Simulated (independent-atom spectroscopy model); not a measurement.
**MnB₂: microprobe k-ratios**

Material: MnB₂, density 5.351 g/cm³ (from a cell in the Crystallography Open Database). k-ratios are calculated against notional pure-element standards by Monte Carlo with 8000 tracks; absorption is included, secondary fluorescence is not, and H to Be give no line. Absorption of lines under 1 keV comes from tables that are poor there, so their k-ratios are uncertain by tens of per cent; lines near an edge of the matrix are ill-defined too.

Beam 10 keV at normal incidence, take-off angle 40°.

| line | mass share (%) | k-ratio | k / mass fraction | escaping fraction | mean depth (nm) |
| --- | --- | --- | --- | --- | --- |
| Mn Kα | 71.8 | 0.648 | 0.90 | 1.00 | 94 |
| B Kα | 28.2 | 0.127 | 0.45 | 0.19 | 190 |

Run: 0.44 s of CPU time on 1 thread of Intel(R) Xeon(R) Processor @ 2.60GHz (shared host), peak memory 0.87 GiB. The time includes the standards where they had not yet been cached.
